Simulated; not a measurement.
# AlAs with Ga replacing Al: Gradients around a point defect

Defect: Ga replacing Al, neutral cell, 54 atoms; a supercell of AlAs (zinc blende type, F-43m) built from a COD entry, with the ions relaxed around the defect (PBE).

```yaml
crystal:
  lattice:
    - [0.00000, 8.49120, 8.49120]
    - [8.49120, 0.00000, 8.49120]
    - [8.49120, 8.49120, 0.00000]
  atoms:
    - { symbol: Ga, position: [0.00000, 0.00000, 0.00000] }
    - { symbol: Al, position: [0.99990, 0.99990, 0.33353] }
    - { symbol: Al, position: [0.99990, 0.99990, 0.66667] }
    - { symbol: Al, position: [0.99990, 0.33353, 0.99990] }
    - { symbol: Al, position: [0.99993, 0.33336, 0.33336] }
    - { symbol: Al, position: [0.99990, 0.33353, 0.66667] }
    - { symbol: Al, position: [0.99990, 0.66667, 0.99990] }
    - { symbol: Al, position: [0.99990, 0.66667, 0.33353] }
    - { symbol: Al, position: [0.99995, 0.66668, 0.66668] }
    - { symbol: Al, position: [0.33353, 0.99990, 0.99990] }
    - { symbol: Al, position: [0.33336, 0.99993, 0.33336] }
    - { symbol: Al, position: [0.33353, 0.99990, 0.66667] }
    - { symbol: Al, position: [0.33336, 0.33336, 0.99993] }
    - { symbol: Al, position: [0.33336, 0.33336, 0.33336] }
    - { symbol: Al, position: [0.33333, 0.33333, 0.66667] }
    - { symbol: Al, position: [0.33353, 0.66667, 0.99990] }
    - { symbol: Al, position: [0.33333, 0.66667, 0.33333] }
    - { symbol: Al, position: [0.33333, 0.66667, 0.66667] }
    - { symbol: Al, position: [0.66667, 0.99990, 0.99990] }
    - { symbol: Al, position: [0.66667, 0.99990, 0.33353] }
    - { symbol: Al, position: [0.66668, 0.99995, 0.66668] }
    - { symbol: Al, position: [0.66667, 0.33353, 0.99990] }
    - { symbol: Al, position: [0.66667, 0.33333, 0.33333] }
    - { symbol: Al, position: [0.66667, 0.33333, 0.66667] }
    - { symbol: Al, position: [0.66668, 0.66668, 0.99995] }
    - { symbol: Al, position: [0.66667, 0.66667, 0.33333] }
    - { symbol: Al, position: [0.66668, 0.66668, 0.66668] }
    - { symbol: As, position: [0.08360, 0.08360, 0.08360] }
    - { symbol: As, position: [0.08340, 0.08340, 0.41660] }
    - { symbol: As, position: [0.08360, 0.08360, 0.74920] }
    - { symbol: As, position: [0.08340, 0.41660, 0.08340] }
    - { symbol: As, position: [0.08340, 0.41660, 0.41660] }
    - { symbol: As, position: [0.08335, 0.41674, 0.74996] }
    - { symbol: As, position: [0.08360, 0.74920, 0.08360] }
    - { symbol: As, position: [0.08335, 0.74996, 0.41674] }
    - { symbol: As, position: [0.08335, 0.74996, 0.74996] }
    - { symbol: As, position: [0.41660, 0.08340, 0.08340] }
    - { symbol: As, position: [0.41660, 0.08340, 0.41660] }
    - { symbol: As, position: [0.41674, 0.08335, 0.74996] }
    - { symbol: As, position: [0.41660, 0.41660, 0.08340] }
    - { symbol: As, position: [0.41668, 0.41668, 0.41668] }
    - { symbol: As, position: [0.41668, 0.41668, 0.74996] }
    - { symbol: As, position: [0.41674, 0.74996, 0.08335] }
    - { symbol: As, position: [0.41668, 0.74996, 0.41668] }
    - { symbol: As, position: [0.41674, 0.74996, 0.74996] }
    - { symbol: As, position: [0.74920, 0.08360, 0.08360] }
    - { symbol: As, position: [0.74996, 0.08335, 0.41674] }
    - { symbol: As, position: [0.74996, 0.08335, 0.74996] }
    - { symbol: As, position: [0.74996, 0.41674, 0.08335] }
    - { symbol: As, position: [0.74996, 0.41668, 0.41668] }
    - { symbol: As, position: [0.74996, 0.41674, 0.74996] }
    - { symbol: As, position: [0.74996, 0.74996, 0.08335] }
    - { symbol: As, position: [0.74996, 0.74996, 0.41674] }
    - { symbol: As, position: [0.75000, 0.75000, 0.75000] }
```

Atom numbers follow the list; atoms alike are taken as one site, whose name carries the number of the first.

The defect sits at fractional position (0.0000, 0.0000, 0.0000).

The numbers come from a DFT calculation (PBE, plane waves and PAW (field gradients read without the response of the frozen cores, which leaves them typically 4 to 6 % off), scalar-relativistic, 420 eV cutoff, Γ-centred 3×3×3 k-points, Fermi–Dirac smearing 0.01 eV).

C_Q = eQV_zz/h, which is 24.18 MHz for Q = 1 b and V_zz = 10²¹ V/m²; η = (V_xx − V_yy)/V_zz.

Moments used: Q(69Ga) = 171.0 mb; Q(75As) = 311.0 mb; Q(27Al) = 146.6 mb.

Question: What gradients do the nuclei at and around the defect feel?

Answer: The run is not spin-polarised.

| site | atoms alike | distance (Å) | V_zz (10²¹ V/m²) | η | C_Q (MHz) |
| --- | --- | --- | --- | --- | --- |
| Ga | 1 | 0.00 | 0.00 | – | 0 |
| As28 | 4 | 2.46 | 4.44 | 0.00 | 33.4 |
| Al2 | 12 | 4.00 | -0.036 | 0.33 | -0.126 |
| As33 | 12 | 4.69 | 0.037 | 0.83 | 0.282 |
| Al15 | 6 | 5.66 | <0.005 | – | ≈0 |
| As29 | 6 | 6.17 | 0.076 | 0.09 | 0.569 |
| Al5 | 8 | 6.93 | <0.005 | – | ≈0 |
| As54 | 1 | 7.35 | 0.00 | – | 0 |
| As41 | 4 | 7.35 | <0.005 | – | ≈0 |

In the pure host every site is cubic and has no gradient, so all of these come from the defect and its images; values under about 0.05 can also be noise of the relaxation.

The impurity has 4 As at 2.46 Å.

The defect repeats with the cell of 54 atoms, so it feels its images. As29, Al5, As54 and As41 lie about as near to a second image as to the first, so V_zz and η there (zeros too) aren't those beside a lone defect. The relaxation keeps the site symmetry -43m of the start, so the impurity can't leave its site; a start off the site could end lower.

The relaxation (2 steps) took 2.3 min of wall time (7.8 min of CPU time) and 5.9 GiB at its peak, on 4 threads of Intel Xeon Platinum 8259CL CPU @ 2.50GHz (Skylake/Cascade Lake) (x86_64; 16 cores open to the job, memory cap 8.0 GiB, no GPU), a shared host with a load of 0.6 a core.
